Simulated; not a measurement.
**InP: moving In off its site**

InP, F-43m, a = 5.960 Å. The program: PBE, PAW, 420 eV, Γ-centred 6×6×6 mesh on 8 atoms, Gaussian smearing 0.05 eV; no spin polarisation.

```yaml
crystal:
  lattice:
    - [5.96007, 0.00000, 0.00000]
    - [0.00000, -5.96007, 0.00000]
    - [0.00000, 0.00000, -5.96007]
  atoms:
    - { symbol: In, position: [0.00000, 0.50000, 0.50000] }
    - { symbol: In, position: [0.50000, 0.00000, 0.50000] }
    - { symbol: In, position: [0.50000, 0.50000, 0.00000] }
    - { symbol: In, position: [0.00000, 0.00000, 0.00000] }
    - { symbol: P, position: [0.75000, 0.75000, 0.75000] }
    - { symbol: P, position: [0.25000, 0.25000, 0.75000] }
    - { symbol: P, position: [0.25000, 0.75000, 0.25000] }
    - { symbol: P, position: [0.75000, 0.25000, 0.25000] }
```

Atom 1 (In) moves by x along the unit vector (-0.707, 0.707, 0.000), with its periodic images; all else is held. y is the free energy of the cell over the start, F the force along the path summed over the moved atoms. Symmetry makes y even in x.

| x (Å) | y (meV) | F (eV/Å) |
| --- | --- | --- |
| -0.3000 | ? | ? |
| -0.1500 | 91.2 | 1.23 |
| 0.0000 | 0.0 | 0.00 |
| 0.0375 | 5.6 | -0.30 |
| 0.0750 | 22.6 | -0.60 |
| 0.1125 | 51.1 | -0.91 |
| 0.1875 | 143.2 | -1.55 |
| 0.2250 | 207.5 | -1.88 |
| 0.2625 | 284.6 | -2.23 |

Q: Fit y = c2 x² + c4 x⁴ to the energies of the other rows, give the force constant, and predict energy and force of the missing row.

A: Least squares on the rows shown. y = 4014.3 x² + 1680.5 x⁴. The force constant is 2 c2 = 8.03 eV/Å² (for all images moving together, not for a lone atom). The force −dy/dx at the missing row is 2.59 eV/Å (computed 2.59). At x = -0.3000 the fit asked for gives 374.9 meV. The run gave 375.0 meV, so the fit is 0.1 meV too low, a small miss on the scale of the series.

Cost: 9 runs of about 3.7 core-minutes in all, on Intel Xeon 6975P-C (Granite Rapids) (shared hosts).